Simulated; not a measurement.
A crystal relaxed with r2SCAN in a plane-wave code has space group Fm-3m (No. 225) and a = 10.187 Å.

| atom | site | x | y | z |
| --- | --- | --- | --- | --- |
| Xx | 8c | 0.2500 | 0.7500 | 0.7500 |
| Sn | 4a | 0.0000 | 0.0000 | 0.0000 |
| Cl | 24e | 0.2403 | 0.0000 | 0.0000 |

The r2SCAN gap is direct at Γ: 3.05 eV. HSE06 gives a direct gap of 3.89 eV at Γ. The PBE gap is direct at Γ: 2.58 eV. Meshes: r2SCAN 4×4×4, HSE06 4×4×4, PBE 4×4×4. r2SCAN's ε∞ is 2.7 in all directions.

Q: Which element is Xx?
A. K
B. Rb
C. H
D. Na

A: B. Xx is Rb: Rb2SnCl6 (started from an entry of an open crystallographic database). Rb is surrounded by 12 Cl at 3.60 Å; Sn is surrounded by 6 Cl at 2.45 Å; Cl is surrounded by 1 Sn at 2.45 Å and 4 Rb at 3.60 Å.

The values are computed, spin-unpolarised, and not measurements.

No spin-orbit coupling is included; it can move band edges with weight on the heavy atoms by tenths of an eV.

For a response run the program warns that the ground state's bands aren't all converged, so ε∞ carries an extra error.

Timing: 7 timed runs behind this (inputs of 9 atoms) took 7.3 to 90 s of wall time each (median 24 s), on 2 threads of AMD EPYC 7R13 (Zen 3), plus one NVIDIA H100 GPU for 3 of the runs. The hosts were shared, so the times are rough. The program was a development build.
